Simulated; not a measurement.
# Property card for Cs2InBiF6

Theory: DFT r2SCAN, scalar-relativistic, plane waves, PAW.

Settings: cutoff 500 eV, Γ-centred mesh 6×6×6 on the computed 10-atom cell, Gaussian smearing of 0.02 eV; no spin polarisation.

The structure is relaxed at this level of theory with its symmetry kept. Whether it is the stable form of this composition wasn't checked.

```cif
data_structure
_symmetry_space_group_name_H-M 'Fm-3m'
_symmetry_Int_Tables_number 225
_cell_length_a 9.7004
_cell_length_b 9.7004
_cell_length_c 9.7004
_cell_angle_alpha 90.000
_cell_angle_beta 90.000
_cell_angle_gamma 90.000
_cell_volume 912.78
loop_
_atom_site_label
_atom_site_type_symbol
_atom_site_symmetry_multiplicity
_atom_site_Wyckoff_symbol
_atom_site_fract_x
_atom_site_fract_y
_atom_site_fract_z
_atom_site_occupancy
Cs1 Cs 8 c 0.25000 0.25000 0.75000 1
In1 In 4 b 0.50000 0.00000 0.00000 1
Bi1 Bi 4 a 0.00000 0.00000 0.00000 1
F1 F 24 e 0.23306 0.00000 0.00000 1
```

```json
{
  "Space group": "Fm-3m (No. 225)",
  "Volume per atom": "22.82 Å³",
  "Formation energy from the elements' standard states (uncorrected)": "-2.567 eV/atom",
  "Generalised Kohn–Sham band gap": "2.36 eV, direct at Γ",
  "Löwdin character of the top 1 eV of the valence band": "In 5s 58 %, F 2p 27 %",
  "Löwdin character of the lowest 1 eV of the conduction band": "Bi 6p 42 %, In 5p 30 %, F 2p 9 %, unprojected 6 %",
  "Electron masses at the edge by Cartesian direction of the standard setting (m_e; degenerate bands sorted by energy; no spin-orbit coupling)": "x: 0.84, 0.84, 0.23; y: 0.84, 0.84, 0.23; z: 0.84, 0.84, 0.23",
  "Hole masses at the edge by Cartesian direction of the standard setting (m_e; degenerate bands sorted by energy; no spin-orbit coupling)": "x: 0.36; y: 0.36; z: 0.36",
  "Bulk modulus": "32 GPa",
  "Its pressure derivative": "5.6",
  "Bader charges (e)": "Cs (2 in the cell) 0.91, In (1 in the cell) 0.99, Bi (1 in the cell) 2.17, F (6 in the cell) -0.83"
}
```

Spin-orbit coupling is left out, which matters for the bands of heavy elements.

Cost: 8 runs of about 25 core-minutes in all, on AMD EPYC (Zen 3) (shared hosts).